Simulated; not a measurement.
The system is ThSi2.

```
CELL_PARAMETERS angstrom
3.98500 0.00000 0.00000
-1.99250 3.45111 0.00000
0.00000 0.00000 4.22000
ATOMIC_POSITIONS crystal
Th 0.00000 0.00000 0.00000
Si 0.66667 0.33333 0.50000
Si 0.33333 0.66667 0.50000
```

* Program: an electronic-structure code
* Task: single point
* Functional: PBEsol
* Potentials or basis: built-in PAW
* Cutoff: 420 eV (not typed: the program's choice for these potentials)
* k mesh: 8 × 8 × 6
* Occupations: fermi-dirac, width 0.05 eV
* Spin: no spin polarisation

On this cell: pressure 3.5 GPa; largest force under 0.003 eV/Å; band gap on the k mesh none (metal or under the smearing width).

The same run follows on a disturbed copy (atoms moved at random, drawn with an rms of 0.05 Å):

```
CELL_PARAMETERS angstrom
3.98500 0.00000 0.00000
-1.99250 3.45111 0.00000
0.00000 0.00000 4.22000
ATOMIC_POSITIONS crystal
Th 0.99729 0.98693 0.98934
Si 0.67387 0.32991 0.49725
Si 0.34101 0.67108 0.49494
```

Q: What does the disturbed cell give?

A: The energy (extrapolated to zero smearing) moves by +5.5 meV/atom; pressure 3.6 GPa; largest force 0.475 eV/Å; band gap on the k mesh none (metal or under the smearing width).

Forces in eV/Å, atoms in the order of the input:
```
Th   0.073  0.253  0.336
Si  -0.178  0.185 -0.183
Si   0.105 -0.437 -0.153
```

Stress tensor (GPa, compression positive):
```
 5.29  0.30  0.03
 0.30  6.57  0.09
 0.03  0.09 -0.92
```

Caveats: spin-orbit coupling is left out, which moves the levels of the heavy elements; the PAW data sets come from PBE, with cores solved anew for the run's functional, which leaves a small shift of forces and pressure.

Cost: of two timed runs behind this (PBEsol single point; inputs of 3 atoms), the shorter took 1.8 s of wall time and the longer 17 s, on 2 threads of Arm Neoverse V1. Launch command: `dft run input.yaml --threads 2 --pin off --max-ram 5632MiB --backend cpu --events-out ev --progress --plain --runs-dir out`. The hosts were shared, so the times are rough. The program was a development build.
